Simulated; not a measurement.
Al2O3: a faulty run and its cure

The input below was meant for crystalline Al2O3, with PBE, plane waves and PAW.

```yaml
crystal:
  lattice:
    - [1.500843248, 0.8665122532, 5.76671378]
    - [-1.500843248, 0.8665122532, 5.76671378]
    - [0.0, -1.7330245065, 5.76671378]
  atoms:
    - { symbol: Al, position: [0.80706128, 0.80706128, 0.80706128] }
    - { symbol: Al, position: [0.30673961, 0.30673961, 0.30673961] }
    - { symbol: O, position: [0.97182741, 0.97182741, 0.97182741] }
    - { symbol: O, position: [0.41787587, 0.41787587, 0.41787587] }
    - { symbol: O, position: [0.19349481, 0.19349481, 0.19349481] }
basis:
  ecutwfc: 420
kpoints:
  mp_grid: { grid: [12, 12, 12] }
hamiltonian:
  xc: pbe
scf:
  occupations: { method: gaussian, width: 0.02 }
  max_iter: 3
output:
  forces: true
  stress: true
  eigenvalues: true
```

Command:

```bash
dft run input.yaml --threads 1 --pin off --max-ram 2560MiB --backend cpu --events-out ev --progress --plain --runs-dir out
```

The program printed (HF is the Harris–Foulkes energy, dr2 the density residual in eV):

```text
basis.fft_grid_basis auto: the FFT boxes are laid along the combinations [[1, 0, -1], [0, 1, -1], [0, 0, 1]] of the cell's own vectors, 3.002, 3.002 and 6.021 Å long. The dense box has 24×24×45 points. Along the cell's own vectors, as sized, it would have 45×45×45, 3.52 times as many. Of the 6 symmetry operations that the crystal satisfies within crystal.symmetry.tolerance (time reversal apart …
Pseudopotential: Al, paw, valence charge 3, recommended cutoff 420 eV (normal)
Pseudopotential: O, paw, valence charge 6, recommended cutoff 420 eV (normal)
Crystal: 5 atoms, lattice volume = 44.998 Å³
Basis set: ecut = 420 eV, 841 PW (Γ), FFT grids on a1−a3, a2−a3, a3, exchange–correlation on 48×48×90 points (8 copies of the dense FFT grid, shifted against one another)
Bands: 17, of which v1, the nominal top of the filled ones, is band 12 counted from 1 (11 counted from 0)
Symmetry: 6 space group operations
Space group: R3m (ITA 160), of the structure as read, at distance tolerance 3.6e-5 Å
k-points: 189 of 1728 (time reversal used)
Initial density: superposition of atomic densities, corrected by the library's trained network
SCF iter   1: HF=-2784.313835 eV  Δρ=2.52e-3  dr2=4.11e-3
SCF iter   2: HF=-2784.313348 eV  Δρ=9.52e-4  dr2=3.24e-4
SCF iter   3: HF=-2784.313512 eV  Δρ=3.53e-4  dr2=2.74e-5
Error: did not converge after 3 iterations: dr2 = 2.74e-5 (threshold 1.00e-7), under the density mixer `msr1`, which `scf.mixing.algorithm: auto` chose by the deck's other keys (type `scf.mixing.algorithm: msr1` to keep it); raise `scf.max_iter`, which need not help a stalled SCF …
```

Task: Name the fault and the cure.

Result: The fault is too few SCF iterations allowed. The limit came before the density residual met its threshold. The cure is a higher or no limit.

Fix:

```diff
 scf:
-  max_iter: 3
```

With the mended input the run converges and gives a pressure of 7.67 GPa, a largest force of 0.078 eV/Å, a gap on the mesh of 4.30 eV.

The mended run took 15 s on 1 thread of Intel(R) Xeon(R) Processor @ 2.70GHz, with other jobs on the host, peak memory 0.46 GiB.

This form isn't the usual stable structure of the compound.